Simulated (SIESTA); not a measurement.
Crystal: CuAu3.

```
CELL_PARAMETERS angstrom
3.98000 0.00000 0.00000
0.00000 3.98000 0.00000
0.00000 0.00000 3.98000
ATOMIC_POSITIONS crystal
Au 0.50000 0.50000 0.00000
Au 0.50000 0.00000 0.50000
Au 0.00000 0.50000 0.50000
Cu 0.00000 0.00000 0.00000
```

Base run:

```yaml
Program: SIESTA 5.4.2
Functional: PBE
Potentials_or_basis: PseudoDojo 0.4 standard (PBE files)
Basis: DZP (energy shift 0.003 Ry; two zetas on semicore shells)
Grid_cutoff: 800 Ry
Energy_shift: 0.003 Ry
k_mesh: 7 × 7 × 7
Occupations: fermi-dirac, width 0.05 eV
Spin: no spin polarisation
```

Its results: band gap on the k mesh none (metal or under the smearing width); pressure 8.7 GPa.

Question: The run is repeated on the same cell with these changes: functional from PBE to PBEsol; potentials or basis from PseudoDojo 0.4 standard (PBE files) to PseudoDojo 0.4 standard (PBEsol files). What comes out?

Answer: Band gap on the k mesh none (metal or under the smearing width); pressure 0.1 GPa.

Caveats: short orbitals over semicore shells can move pressures by several GPa; the basis of atomic orbitals isn't converged, which shifts pressures, moduli and gaps; spin-orbit coupling is left out, which moves the levels of the heavy elements (some runs).

Wall-clock times with 4 atoms in the input: PBE single point, 82 s on one thread of Arm Neoverse V1; PBEsol band structure, 2 min on one thread of Intel Xeon Platinum 8259CL (Skylake/Cascade Lake). Launch command of the longer: `siesta CuAu3.fdf > CuAu3.out 2>&1`. This isn't a like-for-like benchmark. The hosts were shared with other jobs.
